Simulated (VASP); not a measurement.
Set up this calculation in VASP 6.6.1, as the native input.

```
Task                   : band structure
Functional             : LDA
Potentials or basis    : VASP PAW LDA potentials, release 64 (Ta_pv, S)
Cutoff                 : 520 eV
k mesh                 : 7 × 7 × 6
Occupations            : fermi-dirac, width 0.05 eV
Spin                   : spin-orbit coupling, no magnetisation
Further INCAR settings : ALGO = Normal; EDIFF = 1e-07; NBANDS = 29
```

TaS:

```
CELL_PARAMETERS angstrom
3.28089 0.00000 0.00000
-1.64044 2.84133 0.00000
0.00000 0.00000 3.33271
ATOMIC_POSITIONS crystal
Ta 0.66667 0.33333 0.00000
S 0.00000 0.00000 0.50000
```

The cell comes from a database or a generator and needn't be the stable form of this composition.

The input as run:

POSCAR

```
TaS
1.0
    3.2808899246      0.0000000000      0.0000000000
   -1.6404449623      2.8413340218      0.0000000000
    0.0000000000      0.0000000000      3.3327070000
Ta S
1 1
Direct
    0.6666666667      0.3333333333      0.0000000000
    0.0000000000      0.0000000000      0.5000000000
```

INCAR.step1

```
SYSTEM = TaS
PREC = Accurate ; ENCUT = 520
EDIFF = 1E-7 ; ISMEAR = -1
SIGMA = 0.05 ; LREAL = .FALSE.
LASPH = .TRUE. ; NELM = 80
ALGO = Normal ; ISIF = 2
LWAVE = .FALSE. ; LCHARG = .TRUE.
MAGMOM = 0 0 0 0 0 0 ; LORBIT = 11
LSORBIT = .TRUE. ; GGA_COMPAT = .FALSE.
LMAXMIX = 4 ; NBANDS = 29
```

KPOINTS.step1

```
Automatic mesh
0
G
  7 7 6
  0 0 0
```

INCAR.step2

```
SYSTEM = TaS
PREC = Accurate ; ENCUT = 520
EDIFF = 1E-7 ; ISMEAR = 0
SIGMA = 0.05 ; LREAL = .FALSE.
LASPH = .TRUE. ; NELM = 80
ALGO = Normal ; ISIF = 2
LWAVE = .FALSE. ; LCHARG = .FALSE.
MAGMOM = 0 0 0 0 0 0 ; LORBIT = 11
LSORBIT = .TRUE. ; GGA_COMPAT = .FALSE.
LMAXMIX = 4 ; NBANDS = 29
ICHARG = 11
```

KPOINTS.step2

```
path GMKGALHA,LM,KH
10
line-mode
reciprocal
 0.0000000000  0.0000000000  0.0000000000  G
 0.5000000000  0.0000000000  0.0000000000  M

 0.5000000000  0.0000000000  0.0000000000  M
 0.3333333333  0.3333333333  0.0000000000  K

 0.3333333333  0.3333333333  0.0000000000  K
 0.0000000000  0.0000000000  0.0000000000  G

 0.0000000000  0.0000000000  0.0000000000  G
 0.0000000000  0.0000000000  0.5000000000  A

 0.0000000000  0.0000000000  0.5000000000  A
 0.5000000000  0.0000000000  0.5000000000  L

 0.5000000000  0.0000000000  0.5000000000  L
 0.3333333333  0.3333333333  0.5000000000  H

 0.3333333333  0.3333333333  0.5000000000  H
 0.0000000000  0.0000000000  0.5000000000  A

 0.5000000000  0.0000000000  0.5000000000  L
 0.5000000000  0.0000000000  0.0000000000  M

 0.3333333333  0.3333333333  0.0000000000  K
 0.3333333333  0.3333333333  0.5000000000  H
```

Potentials or basis: VASP PAW LDA potentials, release 64 (Ta_pv, S).

Launch:

```bash
$ cat potpaw_LDA.64/Ta_pv/POTCAR potpaw_LDA.64/S/POTCAR > POTCAR
$ cp INCAR.step1 INCAR
$ cp KPOINTS.step1 KPOINTS
$ mpirun -np 1 vasp_ncl > vasp.out
$ cp INCAR.step2 INCAR
$ cp KPOINTS.step2 KPOINTS
$ mpirun -np 1 vasp_ncl > vasp.out
```

Wall time 60 s on 1 thread of Intel(R) Xeon(R) 6975P-C (Granite Rapids), on a shared host, peak memory 0.24 GiB.
